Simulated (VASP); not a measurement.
# ZnS in VASP: one cell, several levels of theory, part 2 of 2

VASP 6.6.1, plane waves, PAW. Earlier steps stand in the parts before.

### 3 r2SCAN

File INCAR:

```
ENCUT = 520.000000
SIGMA = 0.010000
EDIFF = 1.00e-07
ALGO = Normal
METAGGA = R2SCAN
PREC = Accurate
IBRION = -1
ISIF = 2
ISMEAR = 0
NBANDS = 16
NELM = 120
NSW = 0
LASPH = .TRUE.
LCHARG = .FALSE.
LWAVE = .FALSE.
LREAL = .FALSE.
```

File KPOINTS:

```
KPOINTS created by Atomic Simulation Environment
0
Gamma
8 8 8
0 0 0
```

File KPOINTS_OPT:

```
special points
6
Reciprocal
0.0000000000 0.0000000000 0.0000000000 1
-0.5000000000 -0.5000000000 0.0000000000 1
-0.3750000000 -0.3750000000 0.2500000000 1
-0.3750000000 0.0000000000 0.3750000000 1
0.0000000000 0.0000000000 0.5000000000 1
-0.5000000000 -0.2500000000 0.2500000000 1
```

File POSCAR:

```
Zn S
 1.0000000000000000
     0.0000000000000000    2.6940858315445904    2.6940858315445904
     2.6940858315445904    0.0000000000000000    2.6940858315445904
     2.6940858315445904    2.6940858315445904    0.0000000000000000
 Zn  S
   1   1
Cartesian
  0.0000000000000000  0.0000000000000000  0.0000000000000000
  1.3470429157722950  1.3470429157722950  1.3470429157722950
```

Started as:

```
$ mpirun -np 1 vasp_std
```

Printed to the terminal (iteration lines stand in OSZICAR):

```text
POSCAR found type information on POSCAR ZnS
 POSCAR found :  2 types and       2 ions
 -----------------------------------------------------------------------------
|                                                                             |
|                                                                             |
|     You enforced a specific xc type in the INCAR file but a different       |
|     I HOPE YOU KNOW WHAT YOU ARE DOING!                                     |
|                                                                             |
 -----------------------------------------------------------------------------

 LDA part: xc-table for (None), standard interpolation
 POSCAR, INCAR and KPOINTS ok, starting setup
 FFT: planning ... GRIDC
 FFT: planning ... GRID_SOFT
 FFT: planning ... GRID
 WAVECAR not read
 entering main loop
 Start KPOINTS_OPT (optional k-point list driver)
k-point batch [1-6\6]
```

OSZICAR:

```text
N       E                     dE             d eps       ncg     rms          rms(c)
DAV:   1     0.761539457124E+02    0.76154E+02   -0.91322E+03   928   0.136E+03
DAV:   2    -0.159228591220E+02   -0.92077E+02   -0.85666E+02  1056   0.266E+02
DAV:   3    -0.218776052736E+02   -0.59547E+01   -0.59316E+01  1160   0.658E+01
DAV:   4    -0.219367256925E+02   -0.59120E-01   -0.59111E-01  1168   0.685E+00
DAV:   5    -0.219373742525E+02   -0.64856E-03   -0.64855E-03  1144   0.669E-01    0.723E+00
DAV:   6    -0.188796121528E+02    0.30578E+01   -0.14593E+00   992   0.374E+01    0.643E+00
DAV:   7    -0.188490848330E+02    0.30527E-01   -0.42491E-01  1168   0.105E+01    0.373E+00
DAV:   8    -0.188645572398E+02   -0.15472E-01   -0.32113E-02  1192   0.170E+00    0.118E+00
DAV:   9    -0.188660626222E+02   -0.15054E-02   -0.31864E-03  1192   0.130E+00    0.107E-01
DAV:  10    -0.188661778417E+02   -0.11522E-03   -0.85791E-04  1104   0.308E-01    0.739E-02
DAV:  11    -0.188662147165E+02   -0.36875E-04   -0.22997E-04  1176   0.402E-01    0.417E-02
DAV:  12    -0.188662220123E+02   -0.72959E-05   -0.82280E-05  1168   0.234E-01    0.112E-02
DAV:  13    -0.188662222209E+02   -0.20856E-06   -0.56251E-06  1192   0.330E-02    0.632E-03
DAV:  14    -0.188662262816E+02   -0.40607E-05   -0.60839E-07  1328   0.134E-02    0.229E-03
DAV:  15    -0.188662265208E+02   -0.23918E-06   -0.13761E-07   576   0.501E-03    0.102E-03
DAV:  16    -0.188662266308E+02   -0.11005E-06   -0.47938E-08   552   0.197E-03    0.103E-03
DAV:  17    -0.188662268498E+02   -0.21899E-06   -0.12124E-08   528   0.205E-03    0.304E-04
DAV:  18    -0.188662267805E+02    0.69293E-07   -0.53784E-09   504   0.204E-03
   1 F= -.18866227E+02 E0= -.18866227E+02  d E =-.175478E-24
       N       E                     dE             ncg
DAV:   1     0.795671762456E+03   -0.31749E+04      192
DAV:   2     0.202698596044E+03   -0.59297E+03      232
DAV:   3     0.163498388167E+03   -0.39200E+02      264
DAV:   4     0.163147798165E+03   -0.35059E+00      224
DAV:   5     0.163144381900E+03   -0.34163E-02      256
DAV:   6     0.163144324875E+03   -0.57024E-04      232
DAV:   7     0.163144323674E+03   -0.12016E-05      256
DAV:   8     0.163144323647E+03   -0.26836E-07      184
```

From OUTCAR:

```text
k-points           NKPTS =     29   k-points in BZ     NKDIM =     29   number of bands    NBANDS=     16

   NELECT =      18.0000    total number of electrons

   dimension x,y,z NGX =    28 NGY =   28 NGZ =   28
   dimension x,y,z NGXF=    56 NGYF=   56 NGZF=   56

  energy-cutoff  :      520.00
  volume of cell :       39.11
      direct lattice vectors                 reciprocal lattice vectors
     0.000000000  2.694085832  2.694085832    -0.185591711  0.185591711  0.185591711
     2.694085832  0.000000000  2.694085832     0.185591711 -0.185591711  0.185591711
     2.694085832  2.694085832  0.000000000     0.185591711  0.185591711 -0.185591711

 k-points in reciprocal lattice and weights: KPOINTS created by Atomic Simulation Env
   0.00000000  0.00000000  0.00000000       0.002
   0.12500000  0.00000000  0.00000000       0.016
   0.25000000  0.00000000  0.00000000       0.016
   0.37500000  0.00000000  0.00000000       0.016
   0.50000000  0.00000000  0.00000000       0.008
   0.12500000  0.12500000  0.00000000       0.012
   0.25000000  0.12500000  0.00000000       0.047
   0.37500000  0.12500000  0.00000000       0.047
[... 21 more k-points ...]

 E-fermi :   1.9821

 k-point     1 :       0.0000    0.0000    0.0000
  band No.  band energies     occupation
      1     -11.8251      2.00000
      2      -4.6210      2.00000
      3      -4.6210      2.00000
      4      -4.6210      2.00000
      5      -4.0637      2.00000
      6      -4.0637      2.00000
      7       1.9138      2.00000
      8       1.9138      2.00000
      9       1.9138      2.00000
     10       4.6296      0.00000
     11       8.8094      0.00000
     12       8.8097      0.00000
     13       8.8097      0.00000
     14      14.2281      0.00000
     15      14.2281      0.00000
     16      14.5070      0.00000

 k-point     2 :       0.1250    0.0000    0.0000
  band No.  band energies     occupation
      1     -11.7038      2.00000
      2      -4.6180      2.00000
      3      -4.5984      2.00000
      4      -4.5984      2.00000
      5      -4.0653      2.00000
      6      -4.0653      2.00000
      7       0.8214      2.00000
      8       1.7614      2.00000
      9       1.7614      2.00000
     10       5.4195      0.00000
     11       8.7146      0.00000
     12       9.0750      0.00000
     13       9.0752      0.00000
     14      13.6140      0.00000
     15      13.6140      0.00000
     16      15.3066      0.00000

 k-point     3 :       0.2500    0.0000    0.0000
  band No.  band energies     occupation
      1     -11.3873      2.00000
      2      -4.5646      2.00000
      3      -4.5483      2.00000
      4      -4.5483      2.00000
      5      -4.0621      2.00000
      6      -4.0621      2.00000
      7      -0.9572      2.00000
      8       1.4280      2.00000
      9       1.4280      2.00000
     10       5.9504      0.00000
     11       9.4038      0.00000
     12       9.4467      0.00000
     13       9.4469      0.00000
     14      13.4239      0.00000
     15      13.4239      0.00000
     16      14.7341      0.00000

 k-point     4 :       0.3750    0.0000    0.0000
  band No.  band energies     occupation
      1     -11.0282      2.00000
      2      -4.5073      2.00000
      3      -4.5073      2.00000
      4      -4.3330      2.00000
      5      -4.0455      2.00000
      6      -4.0454      2.00000
      7      -2.5499      2.00000
      8       1.1294      2.00000
      9       1.1295      2.00000
     10       5.8370      0.00000
     11       9.4006      0.00000
     12       9.4007      0.00000
     13      10.7758      0.00000
     14      14.4076      0.00000
     15      14.6166      0.00000
     16      14.6166      0.00000

 k-point     5 :       0.5000    0.0000    0.0000
  band No.  band energies     occupation
      1     -10.8634      2.00000
      2      -4.4938      2.00000
      3      -4.4937      2.00000
      4      -4.0336      2.00000
      5      -4.0336      2.00000
      6      -3.8629      2.00000
      7      -3.5414      2.00000
      8       1.0131      2.00000
      9       1.0132      2.00000
     10       5.7477      0.00000
     11       9.3022      0.00000
     12       9.3023      0.00000
     13      11.3651      0.00000
     14      14.8208      0.00000
     15      15.9984      0.00000
     16      15.9984      0.00000

[... the tables of k-points 6 to 29 left out ...]

  Total        0.0175349      0.0175349      0.0175349     -0.0000000      0.0000000     -0.0000000
  in kB        0.7183726      0.7183726      0.7183726     -0.0000000      0.0000000     -0.0000000
  external PRESSURE =       0.7183726 kB  Pullay stress =       0.0000000 kB

 POSITION                                       TOTAL-FORCE (eV/Angst)
 -----------------------------------------------------------------------------------
      0.00000      0.00000      0.00000        -0.000000      0.000000      0.000000
      1.34704      1.34704      1.34704         0.000000     -0.000000     -0.000000
 -----------------------------------------------------------------------------------
    total drift:                                0.000011      0.000011      0.000011

  FREE ENERGIE OF THE ION-ELECTRON SYSTEM (eV)
  ---------------------------------------------------
  free  energy   TOTEN  =       -18.8662267805 eV

  energy  without entropy=      -18.8662267805  energy(sigma->0) =      -18.86622678
```

It took 70 s on 1 MPI rank of Intel Xeon Platinum 8488C, shared host; peak memory 0.18 GiB.

The levels at the points of KPOINTS_OPT are read from vasprun.xml.

Band energies at the special points (eV, zero at the top of v, the last band that the electrons fill by count):

```
point    v−1      v     c   c+1
    Γ   0.00   0.00  2.72  6.90
    X  -2.31  -2.31  3.71  4.48
    U  -3.23  -1.88  4.50  6.46
    K  -3.23  -1.88  4.50  6.46
    L  -0.90  -0.90  3.83  7.39
    W  -2.85  -2.82  6.05  6.64
```

r2SCAN gives a direct gap of 2.72 eV at Γ. Pressure: 0.07 GPa; the forces vanish within 0.01 eV/Å.

### 4 Results

This closing draws on all 2 parts.

```
 level  gap (eV)  pressure (GPa)
   PBE      2.15            2.45
r2SCAN      2.72            0.07
```

The gap runs from 2.15 eV (PBE) to 2.72 eV (r2SCAN). A measured gap is 3.85 eV (direct; 19 K; quoted in “Electronic, vibrational, and thermodynamic properties of ZnS (zincblende and rocksalt structure)”, 2009, arxiv:0911.5022). The misses are: PBE -1.70, r2SCAN -1.13 eV; r2SCAN comes nearest. The calculation is for fixed nuclei; the measurement holds lattice motion too. The pressure is highest with PBE (2.5 GPa) and lowest with r2SCAN (0.1 GPa), which orders the cells that they would relax to.
